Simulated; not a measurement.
# Ti3Al5: enthalpy against pressure

Ti3Al5, Pmmm, a = 3.885 Å, b = 4.002 Å, c = 8.052 Å. The structure is a Materials Project entry; whether it is the stable form wasn't checked. The program: PBEsol, PAW, 420 eV, Γ-centred 10×10×6 mesh on 8 atoms, Gaussian smearing 0.10 eV; no spin polarisation. Cell and atoms are relaxed at each pressure, and no other structure is tried, so the rows at high pressure may lie past a change of phase. y is the enthalpy over the state at zero pressure; there V0 = 15.651 Å³/atom. The pressures are the targets, met within 0.05 GPa.

| P (GPa) | y (eV/atom) |
| --- | --- |
| -1.0 | -0.0981 |
| 0.0 | 0.0000 |
| 1.0 | 0.0972 |
| 4.0 | 0.3842 |
| 12.0 | ? |
| 25.0 | 2.2404 |

Problem. Fit y = c1 P + c2 P² + c3 P³ to the other rows, say what c1 and c2 mean, and predict the missing value.

Solution. Least squares on the rows shown. y = 0.097656 P − 0.00041698 P² + 3.8159×10⁻⁶ P³. Since dH/dP = V, c1 is V0: 0.097656 eV/GPa × 160.2 = 15.644 Å³ against 15.651; c2 = −V0/(2B0) gives B0 = 117 GPa, where a Birch–Murnaghan fit to the volumes of the same runs (not shown) gives 115 GPa. At P = 12.0 the fit asked for gives 1.1184 eV/atom. The run gave 1.1194 eV/atom, so the fit is 0.0010 eV/atom too low, 0.043 % of the span of the series, against an rms of 0.00003 eV/atom on the fitted rows. With a term in P⁴ added, a fit to the same known rows (none to spare) predicts 1.1245 eV/atom, which misses by about as much or more on the other side: the known rows don't fix the higher terms.

Run times: 6 of the runs behind this (inputs of 8 atoms) took 54 to 78 s of wall time each (median 57 s), on 2 threads of AMD EPYC 7R43 (Zen 3) or Arm Neoverse V1. For example: PBEsol cell relaxation, 78 s. Launch command: `dft run input.yaml --threads 2 --pin off --max-ram 5120MiB --backend cpu --events-out ev --progress --plain --runs-dir out`. The hosts were shared with other jobs. The program was a development build.
